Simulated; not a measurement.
How much do the gradients of VOF3 depend on the method?

Cell: a computed structure from the Materials Project (it need not be an observed phase), taken as it stands.

Space group P2_12_12_1 (No. 19); a = 5.2268, b = 5.8578, c = 10.1157 Å.

```
site  Wyckoff  site symmetry       x       y       z
   V       4a              1  0.2238  0.1157  0.1042
   O       4a              1  0.1188  0.6879  0.5226
  F9       4a              1  0.0068  0.2312  0.2222
 F10       4a              1  0.0476  0.9769  0.7193
 F11       4a              1  0.2864  0.1377  0.5113
```

One atom of each set is listed.

First run. Level of theory: DFT, PBE, plane waves and PAW, scalar-relativistic, 420 eV cutoff, Γ-centred 4×4×2 k-points, Fermi–Dirac smearing 0.02 eV.

| site | V_zz (10²¹ V/m²) | η |
| --- | --- | --- |
| V | 5.70 | 0.37 |
| O | -2.55 | 0.73 |
| F9 | 9.09 | 0.17 |
| F10 | 8.14 | 0.43 |
| F11 | 8.27 | 0.23 |

Second run. The same atoms and settings, except that the functional is r2SCAN and the cutoff is 500 eV.

(1) Given the first result, estimate the second.

## Answers

(1) 

| site | V_zz | η | change of V_zz |
| --- | --- | --- | --- |
| V | 5.64 | 0.39 | -0.06 |
| O | -2.71 | 0.80 | -0.16 |
| F9 | 9.61 | 0.13 | +0.52 |
| F10 | 8.72 | 0.39 | +0.58 |
| F11 | 8.87 | 0.18 | +0.60 |

The largest change of V_zz is on F11, from 8.27 to 8.87. In per cent, |V_zz| changes by -1 on V, +6 on O, +6 to +7 on F (all sites that start above 0.5).

For the first run: The largest force is 1.2 eV/Å, so the atoms aren't at the calculated equilibrium and relaxing them would move these values.
For the second run: At this cell the r2SCAN pressure is -7 GPa, so with r2SCAN the cell would shrink if it were relaxed. The entry's cell may itself be off. The largest force is 1.7 eV/Å, so the atoms aren't at the calculated equilibrium and relaxing them would move these values.

Cost: of two timed runs behind this (inputs of 20 atoms), the shorter needed 37 s of wall time and the longer 68 s, on one thread of Intel Xeon 6975P-C (Granite Rapids). Launch command: `dft run input.yaml --threads 1 --pin off --max-ram 2560MiB --backend cpu --events-out ev --progress --plain --runs-dir out`. The hosts were shared, so the times are rough. The program was a development build.
